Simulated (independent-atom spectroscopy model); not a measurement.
k-ratios are calculated against notional pure-element standards by Monte Carlo with 8000 tracks; absorption is included, secondary fluorescence is not, and H to Be give no line.

Question: At 20 keV and take-off angle 40° a compound of density 5.188 g/cm³ gives the k-ratios Ca Kα 0.175, Co Kα 0.501, P Kα 0.210. It holds only these elements. What is its simplest formula?

Answer: The composition follows by iterating the matrix correction: CaCo₂P₂, with mass fractions Ca 18.2 %, Co 53.6 %, P 28.2 %. The matrix corrections, mass fraction over k-ratio, are Ca 1.04, Co 1.07, P 1.34; the escaping fractions of the generated X-rays are Ca 0.85, Co 0.96, P 0.62.

Run: 1.1 s of CPU time on 1 thread of Intel(R) Xeon(R) Processor @ 2.60GHz (shared host), peak memory 0.87 GiB. The time includes the standards where they had not yet been cached.
